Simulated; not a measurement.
**GaN: a one-atom displacement scan**

The task, for GaN: measure how stiffly atom 1 (Ga) is held.

Computed with an electronic-structure code (DFT PBE, scalar-relativistic, plane waves, PAW, unless a step's input says otherwise).

## (1) The system as given

Symmetry: F-43m, No. 216, cubic system. Conventional cell: a = 4.507 Å, b = 4.507 Å, c = 4.507 Å, α = 90.00°, β = 90.00°, γ = 90.00°. Ga (site symmetry -43m) is surrounded by 4 N at 1.95 Å. N (site symmetry -43m) is surrounded by 4 Ga at 1.95 Å.

As a file:

```xyz
8
Lattice="4.5070 0.0000 0.0000 0.0000 -4.5070 0.0000 0.0000 0.0000 -4.5070" Properties=species:S:1:pos:R:3 pbc="T T T"
Ga    0.0000   -2.2535   -2.2535
Ga    2.2535    0.0000   -2.2535
Ga    2.2535   -2.2535    0.0000
Ga    0.0000    0.0000    0.0000
N     3.3803   -3.3803   -3.3803
N     1.1268   -1.1268   -3.3803
N     1.1268   -3.3803   -1.1268
N     3.3803   -1.1268   -1.1268
```

It goes back to an entry of the Materials Project.

The cell is taken as given, not relaxed at this level.

## (2) The reference cell

The cell is repeated 4 times, 8 atoms in all. The reference gives a free energy of -16671.5925 eV, pressure 5.03 GPa, largest force 0.000 eV/Å and gap on the mesh 1.72 eV. It was computed beforehand with the settings of the runs below.

## (3) The scan: a one-atom displacement scan

Atom 1 (Ga) is moved by x along the Cartesian unit vector (0.000, 0.000, 1.000); the cell and all other atoms stay fixed. Forces below are components along that vector, summed over the moved atoms. In a periodic cell its images move with it.

## (4) At x = -0.600 Å

The input, input.yaml:

```yaml
crystal:
  lattice:
    - [4.507001215, 0.0, 0.0]
    - [0.0, -4.507001215, 0.0]
    - [0.0, 0.0, -4.507001215]
  atoms:
    - { symbol: Ga, position: [0.0, 0.5, 0.6331262122] }
    - { symbol: Ga, position: [0.5, 0.0, 0.5] }
    - { symbol: Ga, position: [0.5, 0.5, 0.0] }
    - { symbol: Ga, position: [0.0, 0.0, 0.0] }
    - { symbol: "N", position: [0.75, 0.75, 0.75] }
    - { symbol: "N", position: [0.25, 0.25, 0.75] }
    - { symbol: "N", position: [0.25, 0.75, 0.25] }
    - { symbol: "N", position: [0.75, 0.25, 0.25] }
basis:
  ecutwfc: 420
kpoints:
  mp_grid: { grid: [6, 6, 6] }
hamiltonian:
  xc: pbe
scf:
  occupations: { method: gaussian, width: 0.05 }
output:
  forces: true
  stress: true
  eigenvalues: true
```

Run with:

```bash
dft run input.yaml --threads 2 --pin off --max-ram 5120MiB --backend cpu --events-out ev --progress --plain --runs-dir out
```

Log, cut to the lines that bear on the results:

```text
Warning: RAYON_NUM_THREADS=2 ignored (pool sized by the plan → 2); use --threads N
[...]
Pseudopotentials: kind: paw
Pseudopotential: Ga, paw, valence charge 13, recommended cutoff 420 eV (normal), Ga.paw
Pseudopotential: N, paw, valence charge 5, recommended cutoff 420 eV (normal), N.paw
Functional definition: PBE
[...]
Crystal: 8 atoms, lattice volume = 91.551 Å³
Basis set: ecut = 420 eV, 1791 PW (Γ), exchange–correlation on 64×64×64 points (8 copies of the dense FFT grid, shifted against one another)
Bands: 44, of which v1, the nominal top of the filled ones, is band 36 counted from 1 (35 counted from 0)
Symmetry: 4 space group operations
Space group: Cmm2 (ITA 35), of the structure as read, at distance tolerance 4.5e-5 Å
k-points: 52 of 216 (time reversal used)
[...]
SCF iter   1: F=—  HF=-16668.820723 eV  |F-HF|=—  |Δ(HF+E_count)|=         —  Δρ=2.81e-3  dr2=1.12e-2  ethr=1.77e-3  ⟨swp⟩=6.2  Hψ=8915  notcnv=0  defer=5
[...]
SCF iter   8: F=-16668.818907 eV  HF=-16668.818907 eV  |F-HF|=9.20e-9  |Δ(HF+E_count)|=   4.97e-8  Δρ=3.31e-6  dr2=1.04e-8  ethr=1.39e-10  ⟨swp⟩=7.1  Hψ=8915  notcnv=0
[...]
SCF converged after 8 iterations
Free energy (F): -16668.818907 eV
[...]
E sigma→0 (E₀):  -16668.818907 eV
Fermi energy:    10.558226 eV
[...]
--- Forces (eV/Å), atoms counted from 1 ---
  atom   1  Ga     0.00000000    -0.00000000     7.77413269
  atom   2  Ga     0.00000000    -0.00000000     1.75433367
  atom   3  Ga     0.00000000    -0.00000000    -2.48218899
  atom   4  Ga    -0.00000000    -0.00000000    -2.48218899
  atom   5  N     -3.18811907    -3.18811907    -1.77591711
  atom   6  N      3.18811907     3.18811907    -1.77591711
  atom   7  N     -0.26025382     0.26025382    -0.50614576
  atom   8  N      0.26025382    -0.26025382    -0.50614576
[...]
--- Stress (GPa, compression-positive) ---
       20.090808      11.166057       0.000000
       11.166057      20.090808       0.000000
        0.000000       0.000000       3.071634
  P = ⅓ Tr σ = 14.4178 GPa (144.178 kbar)
--- Band table (eV; the first three rows and the last of 52) ---
[...]
```

It took 12 s on 2 threads of Arm Neoverse V1, shared host; peak memory 0.42 GiB.

## (5) At x = 0.480 Å

input.yaml: that of step 4 with these lines changed.

```diff
@@ -6,3 +6,3 @@
   atoms:
-    - { symbol: Ga, position: [0.0, 0.5, 0.6331262122] }
+    - { symbol: Ga, position: [0.0, 0.5, 0.3934990303] }
     - { symbol: Ga, position: [0.5, 0.0, 0.5] }
```

Run with:

```bash
dft run input.yaml --threads 2 --pin off --max-ram 5120MiB --backend cpu --events-out ev --progress --plain --runs-dir out
```

Log, cut to the lines that bear on the results:

```text
Warning: RAYON_NUM_THREADS=2 ignored (pool sized by the plan → 2); use --threads N
[...]
[... 4 set-up lines as earlier in the session ...]
[...]
Crystal: 8 atoms, lattice volume = 91.551 Å³
Basis set: ecut = 420 eV, 1791 PW (Γ), exchange–correlation on 64×64×64 points (8 copies of the dense FFT grid, shifted against one another)
Bands: 44, of which v1, the nominal top of the filled ones, is band 36 counted from 1 (35 counted from 0)
[... 2 set-up lines as earlier in the session ...]
k-points: 52 of 216 (time reversal used)
[...]
SCF iter   7: F=-16669.714378 eV  HF=-16669.714378 eV  |F-HF|=8.77e-9  |Δ(HF+E_count)|=   3.83e-9  Δρ=9.74e-6  dr2=8.86e-8  ethr=1.39e-10  ⟨swp⟩=8.2  Hψ=9765  notcnv=0
[...]
SCF converged after 7 iterations
Free energy (F): -16669.714378 eV
[...]
E sigma→0 (E₀):  -16669.714378 eV
Fermi energy:    10.555676 eV
[...]
--- Forces (eV/Å), atoms counted from 1 ---
  atom   1  Ga     0.00000000    -0.00000000    -7.05451980
  atom   2  Ga     0.00000000    -0.00000000    -1.44991485
  atom   3  Ga     0.00000000    -0.00000000     2.02401453
  atom   4  Ga    -0.00000000    -0.00000000     2.02401453
  atom   5  N      0.31981078     0.31981078     0.61829291
  atom   6  N     -0.31981078    -0.31981078     0.61829291
  atom   7  N      2.33965398    -2.33965398     1.61002243
  atom   8  N     -2.33965398     2.33965398     1.61002243
[...]
--- Stress (GPa, compression-positive) ---
       15.244536      -8.594684       0.000000
       -8.594684      15.244536       0.000000
        0.000000      -0.000000       3.855290
  P = ⅓ Tr σ = 11.4481 GPa (114.481 kbar)
--- Band table (eV; the first three rows and the last of 52) ---
[...]
```

Wall time 10 s (2 threads of Arm Neoverse V1, shared host); peak memory 0.41 GiB.

## (6) At x = -0.360 Å

input.yaml: that of step 5 with these lines changed.

```diff
@@ -6,3 +6,3 @@
   atoms:
-    - { symbol: Ga, position: [0.0, 0.5, 0.3934990303] }
+    - { symbol: Ga, position: [0.0, 0.5, 0.5798757273] }
     - { symbol: Ga, position: [0.5, 0.0, 0.5] }
```

Run with:

```bash
dft run input.yaml --threads 2 --pin off --max-ram 5120MiB --backend cpu --events-out ev --progress --plain --runs-dir out
```

Log, cut to the lines that bear on the results:

```text
[...]
SCF converged after 7 iterations
Free energy (F): -16670.490386 eV
[...]
E sigma→0 (E₀):  -16670.490386 eV
Fermi energy:    10.551916 eV
[...]
--- Forces (eV/Å), atoms counted from 1 ---
  atom   1  Ga     0.00000000    -0.00000000     5.79632111
  atom   2  Ga     0.00000000    -0.00000000     1.11385622
  atom   3  Ga     0.00000000    -0.00000000    -1.53789614
  atom   4  Ga     0.00000000    -0.00000000    -1.53789614
  atom   5  N     -1.54961541    -1.54961541    -1.28266197
  atom   6  N      1.54961541     1.54961541    -1.28266197
  atom   7  N     -0.35105046     0.35105046    -0.63457812
  atom   8  N      0.35105046    -0.35105046    -0.63457812
[...]
--- Stress (GPa, compression-positive) ---
       11.020648       6.112487       0.000000
        6.112487      11.020648      -0.000000
        0.000000      -0.000000       4.441177
  P = ⅓ Tr σ = 8.8275 GPa (88.275 kbar)
--- Band table (eV; the first three rows and the last of 52) ---
[...]
```

Run time: 11 s. Hardware: 2 threads of Arm Neoverse V1, shared host; peak memory 0.41 GiB.

## (7) x = 0.240 Å

input.yaml: that of step 6 with these lines changed.

```diff
@@ -6,3 +6,3 @@
   atoms:
-    - { symbol: Ga, position: [0.0, 0.5, 0.5798757273] }
+    - { symbol: Ga, position: [0.0, 0.5, 0.4467495151] }
     - { symbol: Ga, position: [0.5, 0.0, 0.5] }
```

Run with:

```bash
dft run input.yaml --threads 2 --pin off --max-ram 5120MiB --backend cpu --events-out ev --progress --plain --runs-dir out
```

Log, cut to the lines that bear on the results:

```text
Warning: RAYON_NUM_THREADS=2 ignored (pool sized by the plan → 2); use --threads N
[...]
[... 4 set-up lines as earlier in the session ...]
[...]
Crystal: 8 atoms, lattice volume = 91.551 Å³
Basis set: ecut = 420 eV, 1791 PW (Γ), exchange–correlation on 64×64×64 points (8 copies of the dense FFT grid, shifted against one another)
Bands: 44, of which v1, the nominal top of the filled ones, is band 36 counted from 1 (35 counted from 0)
[... 2 set-up lines as earlier in the session ...]
k-points: 52 of 216 (time reversal used)
[...]
SCF iter   7: F=-16671.088203 eV  HF=-16671.088203 eV  |F-HF|=1.62e-8  |Δ(HF+E_count)|=   6.17e-8  Δρ=5.27e-6  dr2=2.39e-8  ethr=1.39e-10  ⟨swp⟩=7.3  Hψ=9051  notcnv=0
[...]
SCF converged after 7 iterations
Free energy (F): -16671.088203 eV
[...]
E sigma→0 (E₀):  -16671.088203 eV
Fermi energy:    10.545078 eV
[...]
--- Forces (eV/Å), atoms counted from 1 ---
  atom   1  Ga     0.00000000    -0.00000000    -4.10633783
  atom   2  Ga     0.00000000    -0.00000000    -0.75509220
  atom   3  Ga     0.00000000    -0.00000000     1.03397507
  atom   4  Ga     0.00000000    -0.00000000     1.03397507
  atom   5  N      0.32770396     0.32770396     0.53854406
  atom   6  N     -0.32770396    -0.32770396     0.53854406
  atom   7  N      0.87945708    -0.87945708     0.85820585
  atom   8  N     -0.87945708     0.87945708     0.85820585
[...]
--- Stress (GPa, compression-positive) ---
        7.767300      -3.856861       0.000000
       -3.856861       7.767300       0.000000
        0.000000       0.000000       4.804498
  P = ⅓ Tr σ = 6.7797 GPa (67.797 kbar)
--- Band table (eV; the first three rows and the last of 52) ---
[...]
```

Wall time 10 s (2 threads of Arm Neoverse V1, shared host); peak memory 0.41 GiB.

## (8) Point x = -0.120 Å

input.yaml: that of step 7 with these lines changed.

```diff
@@ -6,3 +6,3 @@
   atoms:
-    - { symbol: Ga, position: [0.0, 0.5, 0.4467495151] }
+    - { symbol: Ga, position: [0.0, 0.5, 0.5266252424] }
     - { symbol: Ga, position: [0.5, 0.0, 0.5] }
```

Run with:

```bash
dft run input.yaml --threads 2 --pin off --max-ram 5120MiB --backend cpu --events-out ev --progress --plain --runs-dir out
```

Log, cut to the lines that bear on the results:

```text
[...]
SCF converged after 6 iterations
Free energy (F): -16671.464262 eV
[...]
E sigma→0 (E₀):  -16671.464262 eV
Fermi energy:    10.531756 eV
[...]
--- Forces (eV/Å), atoms counted from 1 ---
  atom   1  Ga     0.00000000    -0.00000000     2.12511028
  atom   2  Ga     0.00000000    -0.00000000     0.38136439
  atom   3  Ga     0.00000000    -0.00000000    -0.51954463
  atom   4  Ga     0.00000000    -0.00000000    -0.51954463
  atom   5  N     -0.36145697    -0.36145697    -0.40932923
  atom   6  N      0.36145697     0.36145697    -0.40932923
  atom   7  N     -0.22075078     0.22075078    -0.32436877
  atom   8  N      0.22075078    -0.22075078    -0.32436877
[...]
--- Stress (GPa, compression-positive) ---
        5.725410       1.849460       0.000000
        1.849460       5.725410      -0.000000
        0.000000      -0.000000       4.981280
  P = ⅓ Tr σ = 5.4774 GPa (54.774 kbar)
--- Band table (eV; the first three rows and the last of 52) ---
[...]
```

It took 10 s on 2 threads of Arm Neoverse V1, shared host; peak memory 0.41 GiB.

## (9) x = 0.540 Å

input.yaml: that of step 8 with these lines changed.

```diff
@@ -6,3 +6,3 @@
   atoms:
-    - { symbol: Ga, position: [0.0, 0.5, 0.5266252424] }
+    - { symbol: Ga, position: [0.0, 0.5, 0.380186409] }
     - { symbol: Ga, position: [0.5, 0.0, 0.5] }
```

Run with:

```bash
dft run input.yaml --threads 2 --pin off --max-ram 5120MiB --backend cpu --events-out ev --progress --plain --runs-dir out
```

Log, cut to the lines that bear on the results:

```text
Warning: RAYON_NUM_THREADS=2 ignored (pool sized by the plan → 2); use --threads N
[...]
[... 4 set-up lines as earlier in the session ...]
[...]
Crystal: 8 atoms, lattice volume = 91.551 Å³
Basis set: ecut = 420 eV, 1791 PW (Γ), exchange–correlation on 64×64×64 points (8 copies of the dense FFT grid, shifted against one another)
Bands: 44, of which v1, the nominal top of the filled ones, is band 36 counted from 1 (35 counted from 0)
[... 2 set-up lines as earlier in the session ...]
k-points: 52 of 216 (time reversal used)
[...]
SCF iter   8: F=-16669.277448 eV  HF=-16669.277448 eV  |F-HF|=7.62e-9  |Δ(HF+E_count)|=   3.58e-8  Δρ=3.04e-6  dr2=8.82e-9  ethr=1.39e-10  ⟨swp⟩=7.2  Hψ=8908  notcnv=0
[...]
SCF converged after 8 iterations
Free energy (F): -16669.277448 eV
[...]
E sigma→0 (E₀):  -16669.277448 eV
Fermi energy:    10.557023 eV
[...]
--- Forces (eV/Å), atoms counted from 1 ---
  atom   1  Ga    -0.00000000    -0.00000000    -7.48623659
  atom   2  Ga     0.00000000    -0.00000000    -1.60676875
  atom   3  Ga     0.00000000    -0.00000000     2.25738870
  atom   4  Ga    -0.00000000    -0.00000000     2.25738870
  atom   5  N      0.29204837     0.29204837     0.57284855
  atom   6  N     -0.29204837    -0.29204837     0.57284855
  atom   7  N      2.76141467    -2.76141467     1.71628123
  atom   8  N     -2.76141467     2.76141467     1.71628123
[...]
--- Stress (GPa, compression-positive) ---
       17.615284      -9.881555       0.000000
       -9.881555      17.615284       0.000000
        0.000000      -0.000000       3.483593
  P = ⅓ Tr σ = 12.9047 GPa (129.047 kbar)
--- Band table (eV; the first three rows and the last of 52) ---
[...]
```

Wall time 12 s (2 threads of Arm Neoverse V1, shared host); peak memory 0.42 GiB.

## (10) At x = 0.420 Å

input.yaml: that of step 9 with these lines changed.

```diff
@@ -6,3 +6,3 @@
   atoms:
-    - { symbol: Ga, position: [0.0, 0.5, 0.380186409] }
+    - { symbol: Ga, position: [0.0, 0.5, 0.4068116515] }
     - { symbol: Ga, position: [0.5, 0.0, 0.5] }
```

Run with:

```bash
dft run input.yaml --threads 2 --pin off --max-ram 5120MiB --backend cpu --events-out ev --progress --plain --runs-dir out
```

Log, cut to the lines that bear on the results:

```text
[...]
SCF converged after 7 iterations
Free energy (F): -16670.121290 eV
[...]
E sigma→0 (E₀):  -16670.121290 eV
Fermi energy:    10.554020 eV
[...]
--- Forces (eV/Å), atoms counted from 1 ---
  atom   1  Ga     0.00000000    -0.00000000    -6.48724766
  atom   2  Ga     0.00000000    -0.00000000    -1.28524040
  atom   3  Ga     0.00000000    -0.00000000     1.78373751
  atom   4  Ga     0.00000000    -0.00000000     1.78373751
  atom   5  N      0.34053547     0.34053547     0.63966505
  atom   6  N     -0.34053547    -0.34053547     0.63966505
  atom   7  N      1.93285642    -1.93285642     1.46292224
  atom   8  N     -1.93285642     1.93285642     1.46292224
[...]
--- Stress (GPa, compression-positive) ---
       13.030730      -7.331379       0.000000
       -7.331379      13.030730       0.000000
        0.000000       0.000000       4.176316
  P = ⅓ Tr σ = 10.0793 GPa (100.793 kbar)
--- Band table (eV; the first three rows and the last of 52) ---
[...]
```

Wall time 10 s (2 threads of Arm Neoverse V1, shared host); peak memory 0.41 GiB.

## (11) Point x = 0.300 Å

input.yaml: that of step 10 with these lines changed.

```diff
@@ -6,3 +6,3 @@
   atoms:
-    - { symbol: Ga, position: [0.0, 0.5, 0.4068116515] }
+    - { symbol: Ga, position: [0.0, 0.5, 0.4334368939] }
     - { symbol: Ga, position: [0.5, 0.0, 0.5] }
```

Run with:

```bash
dft run input.yaml --threads 2 --pin off --max-ram 5120MiB --backend cpu --events-out ev --progress --plain --runs-dir out
```

Log, cut to the lines that bear on the results:

```text
[...]
SCF converged after 7 iterations
Free energy (F): -16670.814690 eV
[...]
E sigma→0 (E₀):  -16670.814690 eV
Fermi energy:    10.549072 eV
[...]
--- Forces (eV/Å), atoms counted from 1 ---
  atom   1  Ga     0.00000000    -0.00000000    -4.99693515
  atom   2  Ga     0.00000000    -0.00000000    -0.93682009
  atom   3  Ga     0.00000000    -0.00000000     1.28765509
  atom   4  Ga     0.00000000    -0.00000000     1.28765509
  atom   5  N      0.34796098     0.34796098     0.60124712
  atom   6  N     -0.34796098    -0.34796098     0.60124712
  atom   7  N      1.19681954    -1.19681954     1.07800071
  atom   8  N     -1.19681954     1.19681954     1.07800071
[...]
--- Stress (GPa, compression-positive) ---
        9.254975      -4.952121       0.000000
       -4.952121       9.254975       0.000000
        0.000000      -0.000000       4.649448
  P = ⅓ Tr σ = 7.7198 GPa (77.198 kbar)
--- Band table (eV; the first three rows and the last of 52) ---
[...]
```

Run time: 10 s. Hardware: 2 threads of Arm Neoverse V1, shared host; peak memory 0.41 GiB.

## (12) x = 0.180 Å

input.yaml: that of step 11 with these lines changed.

```diff
@@ -6,3 +6,3 @@
   atoms:
-    - { symbol: Ga, position: [0.0, 0.5, 0.4334368939] }
+    - { symbol: Ga, position: [0.0, 0.5, 0.4600621363] }
     - { symbol: Ga, position: [0.5, 0.0, 0.5] }
```

Run with:

```bash
dft run input.yaml --threads 2 --pin off --max-ram 5120MiB --backend cpu --events-out ev --progress --plain --runs-dir out
```

Log, cut to the lines that bear on the results:

```text
Warning: RAYON_NUM_THREADS=2 ignored (pool sized by the plan → 2); use --threads N
[...]
[... 4 set-up lines as earlier in the session ...]
[...]
Crystal: 8 atoms, lattice volume = 91.551 Å³
Basis set: ecut = 420 eV, 1791 PW (Γ), exchange–correlation on 64×64×64 points (8 copies of the dense FFT grid, shifted against one another)
Bands: 44, of which v1, the nominal top of the filled ones, is band 36 counted from 1 (35 counted from 0)
[... 2 set-up lines as earlier in the session ...]
k-points: 52 of 216 (time reversal used)
[...]
SCF iter   6: F=-16671.305998 eV  HF=-16671.305998 eV  |F-HF|=4.51e-8  |Δ(HF+E_count)|=   1.03e-7  Δρ=8.98e-6  dr2=7.55e-8  ethr=1.39e-10  ⟨swp⟩=6.2  Hψ=10905  notcnv=0
[...]
SCF converged after 6 iterations
Free energy (F): -16671.305998 eV
[...]
E sigma→0 (E₀):  -16671.305998 eV
Fermi energy:    10.539512 eV
[...]
--- Forces (eV/Å), atoms counted from 1 ---
  atom   1  Ga     0.00000000    -0.00000000    -3.14288626
  atom   2  Ga     0.00000000    -0.00000000    -0.56966977
  atom   3  Ga     0.00000000    -0.00000000     0.77773939
  atom   4  Ga     0.00000000    -0.00000000     0.77773939
  atom   5  N      0.28657016     0.28657016     0.44608567
  atom   6  N     -0.28657016    -0.28657016     0.44608567
  atom   7  N      0.60058870    -0.60058870     0.63247089
  atom   8  N     -0.60058870     0.60058870     0.63247089
[...]
--- Stress (GPa, compression-positive) ---
        6.584498      -2.825555       0.000000
       -2.825555       6.584498      -0.000000
        0.000000       0.000000       4.912812
  P = ⅓ Tr σ = 6.0273 GPa (60.273 kbar)
--- Band table (eV; the first three rows and the last of 52) ---
[...]
```

It took 10 s on 2 threads of Arm Neoverse V1, shared host; peak memory 0.41 GiB.

## (13) All points together

The scan, with free energies counted from the undisturbed cell:

```tsv
x (Å)	ΔE (meV/cell)	force on the moved atoms (eV/Å)	pressure (GPa)	gap on the mesh (eV)
-0.600	2773.6	7.774	14.4	0.89
-0.360	1102.1	5.796	8.8	1.30
-0.120	128.2	2.125	5.5	1.63
0.000	0.0	0.000	5.0	1.72
0.180	286.5	-3.143	6.0	1.56
0.240	504.3	-4.106	6.8	1.48
0.300	777.8	-4.997	7.7	1.39
0.420	1471.2	-6.487	10.1	1.20
0.480	1878.1	-7.054	11.4	1.09
0.540	2315.0	-7.486	12.9	0.99
```

Not run, since symmetry makes them alike: 0.600 repeats -0.600, -0.480 repeats 0.480, 0.360 repeats -0.360, -0.240 repeats 0.240, 0.120 repeats -0.120. Energy, pressure and gap are the same there.

## (14) Summary of results

```
                                                        quantity        value
force constant along x, from the points at -0.120, 0 and 0.180 Å  17.61 eV/Å²
```

The restoring force grows by 17.61 eV/Å per Å near the site; for the mass of Ga against a rigid frame that is a vibration of about 262 cm⁻¹. The step of 0.18 Å is wide, so anharmonic terms mix in. The undisturbed cell stays the lowest of the sampled points. The gap on the mesh stays between 0.89 and 1.72 eV.
